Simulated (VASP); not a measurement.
Runs of VASP 6.6.1 on SrMn2P2. Symmetry: P-3m1, No. 164, trigonal system. Conventional cell: a = 3.852 Å, b = 3.852 Å, c = 7.126 Å, α = 90.00°, β = 90.00°, γ = 120.00°. Sr (site symmetry -3m) has 6 P at 3.06 Å as nearest neighbours. Mn (site symmetry 3m) has 4 P at 2.27 to 2.32 Å as nearest neighbours. P (site symmetry 3m) has 4 Mn at 2.27 to 2.32 Å as nearest neighbours. The cell is a database's computed one.

| level | potentials or basis | gap on the mesh (eV) | pressure (GPa) | moment (μB) | relaxed volume (Å³/atom) |
| --- | --- | --- | --- | --- | --- |
| LDA | VASP PAW LDA potentials, release 64 (Sr_sv, Mn_pv, P) | none | 0.0 | 2.38 | 16.71 |
| optB88-vdW | VASP PAW PBE potentials, release 64 (Sr_sv, Mn_pv, P) | none | 0.0 | 3.79 | (b) |
| RPBE | VASP PAW PBE potentials, release 64 (Sr_sv, Mn_pv, P) | none | 0.0 | 4.80 | 19.07 |
| PW91 | VASP PAW PBE potentials, release 64 (Sr_sv, Mn_pv, P) | none | 0.0 | 3.65 | 18.11 |
| AM05 | VASP PAW PBE potentials, release 64 (Sr_sv, Mn_pv, P) | none | 0.0 | 3.48 | 17.39 |
| PBEsol | VASP PAW PBE potentials, release 64 (Sr_sv, Mn_pv, P) | none | -0.1 | (c) | 17.41 |
| revPBE | VASP PAW PBE potentials, release 64 (Sr_sv, Mn_pv, P) | none | 0.0 | 4.63 | (a) |
| BLYP | VASP PAW PBE potentials, release 64 (Sr_sv, Mn_pv, P) | none | 0.0 | 4.67 | 19.41 |

Alike in all rows: task relaxation of cell and atoms; spin collinear, ferromagnetic start; cell relaxed; k mesh 6 × 6 × 3; cutoff (eV) 600; smearing fermi-dirac 0.05 eV.

Task: Estimate the missing entries.

Result: (a) 18.82; (b) 18.05; (c) 3.56.

Caveats: only a ferromagnetic start was run, and an antiferromagnetic order may lie lower in energy; the PAW data sets were made with another functional, which shifts forces and pressure a little (some runs); the moment fell far below its start of 4 μB, so a state of higher moment may lie lower in energy (some runs).

A k mesh can miss the band edges, and the runs leave out spin-orbit coupling on Sr.

A gap of «none» marks a metal or a gap under the smearing width.

Runs at the PBE level aren't shown here.

Timing: 8 timed runs behind this (inputs of 5 atoms) took 11 to 21 min of wall time each (median 13 min), on one MPI rank of Intel Xeon Platinum 8259CL (Skylake/Cascade Lake). For example: PBEsol cell relaxation, 11 min; AM05 cell relaxation, 11 min; RPBE cell relaxation, 13 min; BLYP cell relaxation, 14 min; LDA cell relaxation, 16 min; optB88-vdW cell relaxation, 21 min. Launch command: `mpirun -np 1 vasp_std > vasp.out`. Each time covers all that its run computed. The hosts were shared with other jobs.
